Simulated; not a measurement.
The cell of GePd is invented: random cell by space group and Wyckoff sites (P6/mmm, No. 191). Its size is a rough estimate.

```
CELL_PARAMETERS angstrom
3.00913 0.00000 0.00000
-1.50456 2.60598 0.00000
0.00000 0.00000 4.83145
ATOMIC_POSITIONS crystal
Ge 0.00000 0.00000 0.00000
Pd 0.00000 0.00000 0.50000
```

Level of theory: DFT PBE, scalar-relativistic, plane waves, PAW. Cutoff 420 eV, Gaussian smearing, Γ-centred meshes. Cell and atoms relax first on a coarse mesh and then on a finer one. In between, the cell is made exact in the group found at 0.06 Å. In metals the finer mesh still leaves noise of several meV/atom or more. The steps can't lower the symmetry of their start. No spin polarisation in the relaxation; trial moments died out in a coarse test.

A guess keeps its type if space group and coordination stay and the shape of the cell changes little (axis ratios within about 15 %, angles within 6°); the volume may change.

Task: Does it keep its structure type, or change into something else?

Result: It keeps its type. The symmetry stays P6/mmm (No. 191). The volume per atom shrinks by 6.7 %, from 18.9 to 17.7 Å³. The shortest distance goes from 2.42 Å (Ge–Pd) to 2.46 Å (Ge–Pd). The ratio c/a of the conventional cell changes by a factor of 1.06. Counting neighbours within 15 % of an atom's shortest distance, the start has Ge 2, Pd 2 and the end Ge 2, Pd 2.

The last run used a 24×24×12 mesh (in the run's order of axes) for its 2-atom cell and Gaussian smearing of 0.10 eV. A structure relaxed within its symmetry needn't be a true minimum. Another cell of GePd relaxed alike, in Pnma (a cell as deposited in COD), lies 0.44 eV/atom lower, so this cell isn't the stable form at this level.

Wall times, where recorded: PBE single point (2 runs, 2 atoms), 1.5 to 4.3 s each; PBE cell relaxation (3 runs, 2 to 8 atoms), 7.8 s to 4.5 min each. They ran on one thread of Intel Xeon Platinum 8259CL (Skylake/Cascade Lake). Launch command: `dft run input.yaml --threads 1 --pin off --max-ram 2560MiB --backend cpu --events-out ev --progress --plain --runs-dir out`. This isn't a like-for-like benchmark. The hosts were shared, and the program was a development build.
